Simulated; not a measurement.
## Field gradients of Li₆TeO₆ from run to run

Cell of run 1: a structure deposited in the COD, atoms as given.

Space group R-3:H (No. 148); a = 7.9199, c = 6.9644 Å, γ = 120.00°.

```
site  Wyckoff  site symmetry       x       y       z
  Li      18f              1  0.2669  0.2367  0.3243
  Te       3a            -3.  0.0000  0.0000  0.0000
   O      18f              1  0.4441  0.1727  0.4925
```

One atom of each set is listed; the run and its k-mesh use a cell of 13 atoms with edges of 5.13, 5.13, 5.13 Å.

Relaxed positions (PBE, cell held):

Li (0.2667, 0.2361, 0.3252)
Te (0.0000, 0.0000, 0.0000)
O (0.4411, 0.1703, 0.4947)

All runs are DFT with the program (plane waves and PAW, scalar-relativistic unless spin–orbit coupling is named, Γ-centred meshes, Fermi–Dirac smearing where given) in this cell.

Run 1: PBE, atoms as given; 420 eV, 5×5×5 k-points, smearing 0.02 eV.
Run 2: PBE, atoms relaxed; 420 eV, 5×5×5 k-points, smearing 0.02 eV.
Run 3: r2SCAN, at the relaxed atoms; 500 eV, 5×5×5 k-points, smearing 0.02 eV.

| run | Li V_zz (η) | Te V_zz (η) | O V_zz (η) |
| --- | --- | --- | --- |
| 1 | -0.18 (0.21) | 0.65 (0.00) | 10.15 (0.10) |
| 2 | -0.17 (0.25) | 0.73 (0.00) | 10.68 (0.09) |
| 3 | ? | ? | ? |

V_zz in 10²¹ V/m².

(1) Estimate the row of run 3.

## Answers

(1) Li: -0.17 (0.25); Te: 0.86 (0.00); O: 10.97 (0.10). It lies nearest to run 2, from whose tensors on these sites it differs by 0.29 at most (largest principal value of the difference, on O). Taken one at a time, the positions of the atoms (as given or relaxed) move the tensors on these sites by up to 0.53 (largest principal value of the change, on O), the functional (r2SCAN with its higher cutoff) by 0.29 (O).

Without spin–orbit coupling the gradients at and beside Te can be off by some per cent, at some sites by more. With these PAW files V_zz is typically within 2 to 3 % of all-electron values, but misses above 10 % occur on Li. In runs 1, 3 the atoms aren't at the calculated equilibrium (largest force 0.73, 0.47 eV/Å).

Run times: 3 timed runs behind this (inputs of 13 atoms) took 11 to 44 s of wall time each, on one thread of Intel Xeon Platinum 8488C (Sapphire Rapids). Launch command: `dft run input.yaml --threads 1 --pin off --max-ram 2560MiB --backend cpu --events-out ev --progress --plain --runs-dir out`. The hosts were shared, and the program was a development build.
